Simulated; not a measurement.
# NaFeO2 (R-3m): further runs

The runs below take NaFeO2 through relaxation of cell and atoms, single point, with BLYP+D4, PBE.

Everything below comes from runs of the program. Logs are shortened: lines on timing, memory, paths and dates and some standing lists are left out, and cuts for length are marked.

### Step 1. The crystal as given

Symmetry: R-3m, No. 166, trigonal system. The conventional cell has a = 3.018 Å, b = 3.018 Å, c = 16.011 Å, α = 90.00°, β = 90.00°, γ = 120.00°. Fe (site symmetry -3m) has 6 O at 2.06 Å as nearest neighbours. Around Na (site symmetry -3m) lie 6 O at 2.35 Å. O (site symmetry 3m) is surrounded by 3 Fe at 2.06 Å and 3 Na at 2.35 Å.

The cell is a database's computed one.

### Step 2. Relaxation of cell and atoms, BLYP+D4, collinear spin, ferromagnetic start

The input, input.yaml:

```yaml
crystal:
  lattice:
    - [1.5090029946, 0.8712232851, 5.337054717]
    - [-1.5090029946, 0.8712232851, 5.337054717]
    - [0.0, -1.7424465703, 5.337054717]
  atoms:
    - { symbol: Fe, position: [0.5, 0.5, 0.5], spin: 3.0 }
    - { symbol: Na, position: [0.0, 0.0, 0.0] }
    - { symbol: O, position: [0.23486116, 0.23486116, 0.23486116] }
    - { symbol: O, position: [0.76513884, 0.76513884, 0.76513884] }
hamiltonian:
  xc: blyp
  pseudopotentials: { kind: paw }
  dispersion: d4
magnetization:
  spin_polarized: true
kpoints:
  mp_grid: { grid: [10, 10, 10] }
scf:
  occupations: { method: fermi_dirac, width: 0.05 }
output:
  forces: true
  stress: true
relax:
  f_tol: 0.01
  max_steps: 40
  cell: { stress_tol: 0.05 }
```

Potentials or basis: built-in PAW.

Launch:

```bash
$ dft run input.yaml --threads 2 --pin off --max-ram 5632MiB --backend cpu --events-out ev --progress --plain --runs-dir out
```

The log of the run:

```text
Warning: RAYON_NUM_THREADS=2 ignored (pool sized by the plan → 2); use --threads N
basis.fft_grid_basis auto: the FFT boxes are laid along the combinations [[1, 0, -1], [0, 1, -1], [0, 0, 1]] of the cell's own vectors, 3.018, 3.018 and 5.614 Å long. The dense box has 24×24×40 points. Along the cell's own vectors, as sized, it would have 40×40×40, 2.78 times as many. Of the 12 symmetry operations that the crystal satisfies within crystal.symmetry.tolerance (time reversal apart; of a slab, those that keep its plane) the dense box along the cell's own vectors carries 12, and the one as laid loses 8 of those. basis.fft_grid_basis: typed keeps the cell's own vectors: state it where this run's energies or levels are differenced outside the engine with another run's, or held beside a run that keeps those vectors.
Engine: dft, x86_64-unknown-linux-gnu
Pseudopotentials: kind: paw
Pseudopotential: Fe, paw, valence charge 16, recommended cutoff 420 eV (normal), Fe.paw
Pseudopotential: Na, paw, valence charge 9, recommended cutoff 420 eV (normal), Na.paw
Pseudopotential: O, paw, valence charge 6, recommended cutoff 420 eV (normal), O.paw
Functional definition: BLYP
  parameter beta = 0.0042
  parameter a = 0.04918
  parameter b = 0.132
  parameter c = 0.2533
  parameter d = 0.349
  exchange = b88_x(beta = beta)
  correlation = lyp_c(a = a, b = b, c = c, d = d)
Crystal: 4 atoms, lattice volume = 42.099 Å³
Basis set: ecut = 420 eV, 809 PW (Γ), FFT grids on a1−a3, a2−a3, a3, exchange–correlation on 48×48×80 points (8 copies of the dense FFT grid, shifted against one another)
Bands: 24, of which v1, the nominal top of the filled ones, is band 19 counted from 1 (18 counted from 0)
Symmetry: 12 space group operations
Space group: R-3m (ITA 166), of the structure as read, at distance tolerance 3.5e-5 Å
Magnetic group: BNS 166.97 (UNI 1327), of the structure as read, at distance tolerance 3.5e-5 Å
k-points: 116 of 1000
Non-local potential: Fe, projectors of the file, l = 0: 3, l = 1: 2, l = 2: 3, l = 3: 1
Non-local potential: Na, projectors of the file, l = 0: 3, l = 1: 2, l = 2: 1
Non-local potential: O, projectors of the file, l = 0: 2, l = 1: 2, l = 2: 1
PAW form: soft (Blöchl's): semilocal exchange-correlation on the pseudo side does not see the compensation charge
PAW frozen core: Fe, regenerated for the run's functional, and the local potential with it (the file was generated under x = pbe(κ = 0.804, μ = 0.2195149727645171), c = pbe(β = 0.06672455060314922))
PAW frozen core: Na, regenerated for the run's functional, and the local potential with it (the file was generated under x = pbe(κ = 0.804, μ = 0.2195149727645171), c = pbe(β = 0.06672455060314922))
PAW frozen core: O, regenerated for the run's functional, and the local potential with it (the file was generated under x = pbe(κ = 0.804, μ = 0.2195149727645171), c = pbe(β = 0.06672455060314922))
PAW one-centre angular grid: Fe, 590 points (default); XC on 64 Gauss nodes
PAW one-centre angular grid: Na, 110 points (default); XC on 96 Gauss nodes
PAW one-centre angular grid: O, 110 points (default); XC on 64 Gauss nodes
Initial density: superposition of atomic densities (chi_scale 0.1, normalization cell, long waves kept (reshape's long-wave potential 0.11 eV rms))
Starting moments: Σ|m| = 3 μB on 1 of 4 sites
Initial wavefunctions: pseudopotential atomic-orbital guess
Functional: x = b88, c = lyp
SCF iter   1: F=—  HF=-7118.546449 eV  |F-HF|=—  |Δ(HF+E_count)|=         —  Δρ=7.33e-2 (↑7.33e-2 ↓4.47e-2)  dr2=3.38e0  dr2_m=3.49e-1  M=3.206 μB ∫|m|=3.207 μB  β_m=0.30  ethr=3.10e-3  ⟨swp⟩=5.3  Hψ=21163  notcnv=0
Mixer restart at iter 1: flushing history
preconditioner: auto → Kerker (q_TF=auto, 2.670 Å⁻¹)  [metal: Δε(μ)=0.001 eV  Ē_g=15.694 eV  σ=0.050 eV  W_gap=0.00  n_scr=16 (ndim 8)  ℏωp=29.7 eV  f_vac=0.000  D(μ)=4.88/eV (n_scr^D=60)]
spin=Collinear: Kerker preconditioning applied to the charge; magnetization (m = ρ↑ − ρ↓) channel mixes plain (no charge-response kernel on spin).
SCF iter   2: F=—  HF=-7118.344203 eV  |F-HF|=—  |Δ(HF+E_count)|=   2.02e-1  Δρ=4.02e-2 (↑4.02e-2 ↓3.02e-2)  dr2=1.07e0  dr2_m=2.17e-1  M=3.314 μB ∫|m|=3.316 μB  β_m=0.44  ethr=3.10e-3  ⟨swp⟩=2.9  Hψ=12235  notcnv=0  defer=105
SCF iter   3: F=—  HF=-7118.223164 eV  |F-HF|=—  |Δ(HF+E_count)|=   1.21e-1  Δρ=2.02e-2 (↑2.02e-2 ↓1.73e-2)  dr2=3.71e-1  dr2_m=8.09e-2  M=3.438 μB ∫|m|=3.441 μB  β_m=0.64  ethr=2.89e-3  ⟨swp⟩=2.1  Hψ=9639  notcnv=0  defer=110
SCF iter   4: F=—  HF=-7118.171298 eV  |F-HF|=—  |Δ(HF+E_count)|=   5.19e-2  Δρ=1.07e-2 (↑6.43e-3 ↓1.07e-2)  dr2=9.77e-2  dr2_m=1.74e-2  M=3.673 μB ∫|m|=3.680 μB  β_m=0.81  ethr=1.00e-3  ⟨swp⟩=2.7  Hψ=10626  notcnv=0  defer=110
SCF iter   5: F=—  HF=-7118.238921 eV  |F-HF|=—  |Δ(HF+E_count)|=         —  Δρ=3.35e-2 (↑3.05e-2 ↓3.35e-2)  dr2=1.01e-1  dr2_m=3.63e-1  M=4.469 μB ∫|m|=4.472 μB  β_m=0.81  ethr=2.64e-4  ⟨swp⟩=2.4  Hψ=8503  notcnv=0  defer=116
Mixer restart at iter 5: flushing history
SCF iter   6: F=—  HF=-7118.233452 eV  |F-HF|=—  |Δ(HF+E_count)|=   5.47e-3  Δρ=1.69e-2 (↑1.69e-2 ↓1.57e-2)  dr2=3.21e-2  dr2_m=9.29e-2  M=4.664 μB ∫|m|=4.668 μB  β_m=0.91  ethr=2.64e-4  ⟨swp⟩=2.4  Hψ=9265  notcnv=0  defer=116
SCF iter   7: F=—  HF=-7118.229543 eV  |F-HF|=—  |Δ(HF+E_count)|=   3.91e-3  Δρ=6.83e-3 (↑6.83e-3 ↓2.51e-3)  dr2=2.81e-2  dr2_m=3.01e-3  M=4.788 μB ∫|m|=4.794 μB  β_m=0.74  ethr=8.67e-5  ⟨swp⟩=2.5  Hψ=12016  notcnv=0  defer=116
SCF iter   8: F=—  HF=-7118.220013 eV  |F-HF|=—  |Δ(HF+E_count)|=   9.53e-3  Δρ=2.93e-3 (↑1.58e-3 ↓2.93e-3)  dr2=4.74e-3  dr2_m=1.44e-3  M=4.767 μB ∫|m|=4.773 μB  β_m=0.87  ethr=7.60e-5  ⟨swp⟩=2.2  Hψ=10887  notcnv=0  defer=116
[... 86 lines left out ...]
preconditioner: auto → none  [metal: Δε(μ)=0.005 eV  Ē_g=15.098 eV  σ=0.050 eV  W_gap=0.02  n_scr=2 (ndim 8)  ℏωp=29.3 eV  f_vac=0.060  D(μ)=1.70/eV (n_scr^D=16)]
SCF iter   2: F=—  HF=-7118.241028 eV  |F-HF|=—  |Δ(HF+E_count)|=   9.65e-6  Δρ=9.66e-5 (↑9.66e-5 ↓7.02e-5)  dr2=7.41e-6  dr2_m=8.44e-7  M=4.862 μB ∫|m|=4.869 μB  β_m=0.39  ethr=2.49e-8  ⟨swp⟩=2.0  Hψ=8819  notcnv=0
SCF iter   3: F=—  HF=-7118.241028 eV  |F-HF|=—  |Δ(HF+E_count)|=   1.26e-8  Δρ=5.14e-5 (↑4.44e-5 ↓5.14e-5)  dr2=1.54e-7  dr2_m=8.09e-7  M=4.862 μB ∫|m|=4.869 μB  β_m=0.60  ethr=2.00e-8  ⟨swp⟩=2.0  Hψ=7585  notcnv=0
SCF iter   4: F=—  HF=-7118.241031 eV  |F-HF|=—  |Δ(HF+E_count)|=   3.19e-6  Δρ=3.07e-5 (↑1.24e-5 ↓3.07e-5)  dr2=2.00e-7  dr2_m=1.75e-7  M=4.862 μB ∫|m|=4.869 μB  β_m=0.80  ethr=4.16e-10  ⟨swp⟩=2.0  Hψ=8845  notcnv=0
SCF iter   5: F=—  HF=-7118.241031 eV  |F-HF|=—  |Δ(HF+E_count)|=   7.00e-7  Δρ=2.61e-5 (↑2.61e-5 ↓1.02e-5)  dr2=1.60e-7  dr2_m=8.77e-8  M=4.863 μB ∫|m|=4.870 μB  β_m=0.74  ethr=4.16e-10  ⟨swp⟩=2.0  Hψ=10004  notcnv=0
SCF iter   6: F=—  HF=-7118.241032 eV  |F-HF|=—  |Δ(HF+E_count)|=   7.33e-9  Δρ=4.13e-6 (↑3.89e-6 ↓4.13e-6)  dr2=1.13e-8  dr2_m=3.05e-9  M=4.863 μB ∫|m|=4.870 μB  β_m=0.69  ethr=4.16e-10  ⟨swp⟩=2.0  Hψ=8838  notcnv=0
SCF iter   7: F=-7118.241031 eV  HF=-7118.241032 eV  |F-HF|=3.53e-8  |Δ(HF+E_count)|=  8.12e-10  Δρ=8.96e-6 (↑1.72e-6 ↓8.96e-6)  dr2=3.97e-8  dr2_m=9.28e-9  M=4.863 μB ∫|m|=4.870 μB  ethr=3.06e-11  ⟨swp⟩=2.0  Hψ=16656  notcnv=0
SCF 7 converged in 7 iterations: F = -7118.241031 eV  dr2 = 3.97e-8
relax step   7: F+E_penalty+E_count = -7118.24103147 eV  Δ(F+E_penalty+E_count) = +1.046e-4 eV  max|allowed force component| = 5.457e-4 eV/Å  Δτ_max = 0.0011 Å  P = +0.007 GPa  Ω = 43.447 Å³  energy of the carried Pulay correction = -3.998e-4 eV  (7 SCF iters, dr2 threshold 6.30e-8 eV, accepted)
iter 1 solved again at ethr=3.61e-8 eV; its pass at ethr=3.10e-3 eV (dr2=1.34e-5 eV) is discarded
SCF iter   1: F=—  HF=-7118.241391 eV  |F-HF|=—  |Δ(HF+E_count)|=         —  Δρ=1.31e-5 (↑1.31e-5 ↓1.08e-5)  dr2=6.80e-8  dr2_m=1.06e-8  M=4.863 μB ∫|m|=4.870 μB  β_m=0.65  ethr=3.61e-8  ⟨swp⟩=3.0  Hψ=36427  notcnv=0
preconditioner: auto → none  [metal: Δε(μ)=0.005 eV  Ē_g=15.099 eV  σ=0.050 eV  W_gap=0.02  n_scr=2 (ndim 8)  ℏωp=29.3 eV  f_vac=0.060  D(μ)=1.69/eV (n_scr^D=16)]
SCF iter   2: F=—  HF=-7118.241390 eV  |F-HF|=—  |Δ(HF+E_count)|=   8.37e-7  Δρ=8.59e-6 (↑8.59e-6 ↓7.68e-6)  dr2=8.57e-8  dr2_m=5.10e-10  M=4.863 μB ∫|m|=4.870 μB  β_m=0.35  ethr=1.84e-10  ⟨swp⟩=2.0  Hψ=8924  notcnv=0
SCF iter   3: F=—  HF=-7118.241390 eV  |F-HF|=—  |Δ(HF+E_count)|=   3.51e-8  Δρ=3.61e-6 (↑3.61e-6 ↓3.23e-6)  dr2=4.62e-9  dr2_m=1.75e-10  M=4.863 μB ∫|m|=4.870 μB  β_m=0.57  ethr=1.84e-10  ⟨swp⟩=2.0  Hψ=7846  notcnv=0
SCF iter   4: F=—  HF=-7118.241390 eV  |F-HF|=—  |Δ(HF+E_count)|=   3.84e-8  Δρ=2.05e-6 (↑1.36e-6 ↓2.05e-6)  dr2=1.80e-9  dr2_m=6.69e-10  M=4.863 μB ∫|m|=4.870 μB  β_m=0.78  ethr=1.25e-11  ⟨swp⟩=2.0  Hψ=7805  notcnv=0
SCF iter   5: F=—  HF=-7118.241390 eV  |F-HF|=—  |Δ(HF+E_count)|=   6.67e-9  Δρ=1.94e-6 (↑1.94e-6 ↓7.01e-7)  dr2=1.03e-9  dr2_m=5.60e-10  M=4.863 μB ∫|m|=4.870 μB  β_m=0.71  ethr=4.85e-12  ⟨swp⟩=2.0  Hψ=9994  notcnv=0
SCF iter   6: F=—  HF=-7118.241390 eV  |F-HF|=—  |Δ(HF+E_count)|=  9.09e-13  Δρ=5.69e-7 (↑2.28e-7 ↓5.69e-7)  dr2=6.34e-11  dr2_m=5.68e-11  M=4.863 μB ∫|m|=4.870 μB  β_m=0.74  ethr=2.79e-12  ⟨swp⟩=2.0  Hψ=8719  notcnv=0
SCF iter   7: F=—  HF=-7118.241390 eV  |F-HF|=—  |Δ(HF+E_count)|=  1.26e-10  Δρ=9.77e-8 (↑9.77e-8 ↓5.84e-8)  dr2=3.43e-12  dr2_m=1.65e-12  M=4.863 μB ∫|m|=4.870 μB  β_m=0.74  ethr=1.00e-12  ⟨swp⟩=2.0  Hψ=8130  notcnv=0
SCF iter   8: F=-7118.241390 eV  HF=-7118.241390 eV  |F-HF|=1.82e-12  |Δ(HF+E_count)|=  5.46e-12  Δρ=6.73e-8 (↑1.89e-8 ↓6.73e-8)  dr2=1.74e-12  dr2_m=4.51e-13  M=4.863 μB ∫|m|=4.870 μB  ethr=1.00e-12  ⟨swp⟩=2.1  Hψ=16261  notcnv=0
SCF 8 converged in 8 iterations: F = -7118.241390 eV  dr2 = 1.74e-12
relax step   8: F+E_penalty+E_count = -7118.24139031 eV  Δ(F+E_penalty+E_count) = -3.588e-4 eV  max|allowed force component| = 5.254e-4 eV/Å  Δτ_max = 0.0000 Å  P = +0.013 GPa  Ω = 43.447 Å³  stress off target by 1.38e-2 GPa  SCF on the basis re-selected at this cell (its energy is not comparable with the rows above)  (8 SCF iters)
basis re-selected at this cell: Δ(F+E_penalty+E_count) = -3.588e-4 eV, ΔP = +0.007 GPa vs the last step (what re-selecting the basis moved, of the pressure what is left beyond the Pulay correction that the steps carried, after the strain that the cell walked since its last selection, with what the two solves' SCF thresholds leave and, on support functions, any second-order correction that the steps lacked; it is no measure of the basis error at this ecutwfc). This SCF's stress stands 1.38e-2 GPa from its target on what of the cell is left free (relax.cell.stress_tol is 5.00e-2 GPa) and its largest allowed force component is 5.25e-4 eV/Å (relax.f_tol is 1.00e-2 eV/Å): within both
SCF converged after 8 iterations
Magnetization: 4.8627 μB (20.9314 up, 16.0686 down)
Absolute magnetization: 4.8698 μB (∫|ρ↑−ρ↓|, with the PAW one-centre terms)
Spin contamination: 0.0106 ħ² per cell (⟨S²⟩ above its minimum at these occupations)
Per-site moments (μB) at R_I (Å): [(3.7593570558111247, 0.8593149666947344), (0.00868711386326293, 0.9767255682742562), (0.378426119225145, 0.8593149666947353), (0.3784261192251452, 0.8593149666947344)]
Free energy (F): -7118.241390 eV
Harris-Foulkes:  -7118.241390 eV  (|F-HF|=1.82e-12)
Internal energy: -7118.226797 eV  (E = F + TS)
E sigma→0 (E₀):  -7118.234094 eV
Entropy (-TS):   -0.014594 eV (-3.648 meV/atom)
Fermi energy:    9.306605 eV
--- Per-component energies (eV) ---
  E_band       = -522.095759
  E_kinetic    = 807.866171
  E_local      = -4539.398172  (includes V_loc(G=0)·N_el)
  E_nonlocal   = 436.197591
  E_hartree    = 1782.116685
  E_xc         = -298.792426
  E_vxc        = -381.831527  (∫ρ·V_xc dr)
  E_paw        = -1965.180922  (= ΣΔE_a)
  E_vpaw       = -409.168632  (= ΣTr[D̂ρ^β])
  E_aug_tail   = 0.005515  (compensation charges beyond the density's cutoff)
  E_ewald      = -3339.994045
  E_disp       = -1.065155  (pairwise vdW)
  E_core_change = 0.017961  (= ΣΔE_core)
  E_smearing   = -0.014594  (= −TS)
  E_closure    = 0.000000  (closes the sum)
  Σ components = -7118.241390   (vs F -7118.241390, Δ=0.00e0)
--- Forces (eV/Å), atoms counted from 1 ---
  atom   1  Fe     0.00000000     0.00000000    -0.00000000
  atom   2  Na     0.00000000     0.00000000    -0.00000000
  atom   3  O     -0.00000000    -0.00000000     0.00052536
  atom   4  O     -0.00000000     0.00000000    -0.00052536
  max |Σ_I F_I| component: 5.78e-19 eV/Å
--- Stress (GPa, compression-positive) ---
        0.013129       0.000000       0.000000
        0.000000       0.013129      -0.000000
        0.000000      -0.000000       0.013835
  P = ⅓ Tr σ = 0.0134 GPa (0.134 kbar)
--- Relaxed structure (6 steps of the walk, 6 accepted, 2 SCFs on fresh bases) ---
  F+E_penalty+E_count = -7118.24139031 eV   max|allowed force component| = 5.254e-4 eV/Å   (the final SCF, on the basis selected at the relaxed cell)
  cell:  # Å, volume = 43.4473 Å³
    - [1.5262785073311207, 0.8811973070491491, 5.383999726273771]
    - [-1.5262785073311207, 0.8811973070491491, 5.383999726273771]
    - [6.306044165755517e-35, -1.762394614148738, 5.383999726265516]
  atoms:
    - { symbol: Fe, position: [0.49999999999999994, 0.49999999999999994, 0.49999999999999994] }
    - { symbol: Na, position: [1.2696635014083656e-21, 1.26966350140836e-21, 1.2696635007565073e-21] }
    - { symbol: O, position: [0.23543165023964407, 0.23543165023964407, 0.23543165023964402] }
    - { symbol: O, position: [0.7645683497603561, 0.7645683497603561, 0.7645683497603559] }
```

It took 30 s on 2 threads of Intel Xeon 6975P-C (Granite Rapids), shared host; peak memory 0.54 GiB.

Results:

| Item | Value |
| --- | --- |
| Free energy | -7118.2414 eV |
| Relaxed volume | 10.86 Å³/atom |
| Relaxed cell | a = 5.665 Å, b = 5.665 Å, c = 5.665 Å, α = 31.26°, β = 31.26°, γ = 31.26° |
| Space group after relaxing (to 0.05 Å) | R-3m (No. 166) |
| Energy gained by relaxing | 5.4 meV/atom |
| Ionic steps | 8 |
| Pressure after relaxing | 0.0 GPa |
| Net moment | 4.86 μB per cell |
| Absolute moment | 4.87 μB per cell |
| Site moments | Fe +3.76; Na +0.01; O +0.38 μB |

The path:
```csv
step,energy change (eV),largest force (eV/Å),volume (Å³)
1,0.0000,0.3240,42.10
2,-0.0134,0.1424,42.73
3,-0.0155,0.0015,43.35
4,-0.0155,0.0013,43.35
5,-0.0217,0.0016,43.35
6,-0.0215,0.0219,43.41
7,-0.0214,0.0005,43.45
8,-0.0218,0.0005,43.45
```

Final structure:
```cif
data_structure
_symmetry_space_group_name_H-M 'P 1'
_symmetry_Int_Tables_number 1
_cell_length_a 5.6651
_cell_length_b 5.6651
_cell_length_c 5.6651
_cell_angle_alpha 31.259
_cell_angle_beta 31.259
_cell_angle_gamma 31.259
_cell_volume 43.45
loop_
_atom_site_label
_atom_site_type_symbol
_atom_site_fract_x
_atom_site_fract_y
_atom_site_fract_z
_atom_site_occupancy
Fe1 Fe 0.50000 0.50000 0.50000 1
Na1 Na 0.00000 0.00000 0.00000 1
O1 O 0.23543 0.23543 0.23543 1
O2 O 0.76457 0.76457 0.76457 1
```

Caveat: the plane-wave basis is chosen anew once the cell has moved, so the energies of steps on either side of that aren't comparable; the pressure holds a Pulay correction of +0.7 GPa for the finite cutoff; a cell with one magnetic atom can't hold antiferromagnetic order, which such compounds often take; the PAW data sets come from PBE, with cores solved anew for the run's functional, which leaves a small shift of forces and pressure.

### Step 3. Single point, PBE, collinear spin, ferromagnetic start

Edit input.yaml of step 2 so:

```diff
@@ -11,5 +11,4 @@
 hamiltonian:
-  xc: blyp
+  xc: pbe
   pseudopotentials: { kind: paw }
-  dispersion: d4
 magnetization:
@@ -19,3 +18,3 @@
 scf:
-  occupations: { method: fermi_dirac, width: 0.05 }
+  occupations: { method: gaussian, width: 0.029 }
 output:
@@ -23,5 +22,2 @@
   stress: true
-relax:
-  f_tol: 0.01
-  max_steps: 40
-  cell: { stress_tol: 0.05 }
+  eigenvalues: true
```

Potentials or basis: built-in PAW.

Launch:

```bash
$ dft run input.yaml --threads 2 --pin off --max-ram 5632MiB --backend cpu --events-out ev --progress --plain --runs-dir out
```

It took 5.2 s on 2 threads of Intel Xeon 6975P-C (Granite Rapids), shared host; peak memory 0.51 GiB.

It converged, with:

| Quantity | Value |
| --- | --- |
| Free energy | -7102.1954 eV |
| Pressure | 5.5 GPa |
| Largest force | 0.188 eV/Å |
| Band gap on the k mesh | none (metal or under the smearing width) |
| Net moment | 4.91 μB per cell |
| Absolute moment | 4.92 μB per cell |
| Site moments | Fe +3.79; Na +0.01; O +0.37 μB |

Forces in eV/Å, atoms in the order of the input:
```
Fe   0.000  0.000  0.000
Na   0.000  0.000  0.000
O    0.000  0.000  0.188
O    0.000  0.000 -0.188
```

Stress tensor (GPa, compression positive):
```
5.48 0.00 0.00
0.00 5.48 0.00
0.00 0.00 5.61
```

Levels at points of the mesh, in eV from the Fermi level:
Spin up:
| k point | band 18 | band 19 | band 20 | band 21 | band 22 | band 23 | band 24 |
| --- | --- | --- | --- | --- | --- | --- | --- |
| (0.00, 0.00, 0.00) | -2.07 | -2.07 | 0.02 | 0.02 | 3.05 | 6.83 | 9.07 |
| (0.00, 0.00, -0.50) | -3.23 | -2.94 | -0.63 | -0.09 | 8.32 | 8.43 | 9.36 |
| (0.00, -0.50, -0.50) | -3.09 | -3.03 | -0.41 | -0.07 | 6.82 | 8.84 | 9.35 |
| (-0.50, -0.50, -0.50) | -2.14 | -2.14 | 0.08 | 0.08 | 5.11 | 5.33 | 8.87 |
Spin down:
```tsv
k point	band 13	band 14	band 15	band 16	band 17	band 18	band 19	band 20
(0.00, 0.00, 0.00)	-3.84	-1.65	-1.44	-1.44	0.14	0.14	0.78	2.63
(0.00, 0.00, -0.50)	-3.56	-3.56	-2.80	-2.61	0.03	0.78	0.95	2.31
(0.00, -0.50, -0.50)	-3.56	-3.28	-2.62	-2.49	-0.10	0.78	0.94	2.45
(-0.50, -0.50, -0.50)	-3.81	-2.95	-1.51	-1.51	0.14	0.14	0.83	2.68
```

Caveat: the pressure holds a Pulay correction of +0.6 GPa for the finite cutoff; a cell with one magnetic atom can't hold antiferromagnetic order, which such compounds often take; semilocal functionals often make such compounds metallic where correlation or magnetic order opens a gap, which also shifts bond lengths. With open d or f shells a metallic result of PBE can be an artefact of self-interaction; +U or a hybrid may open a gap.
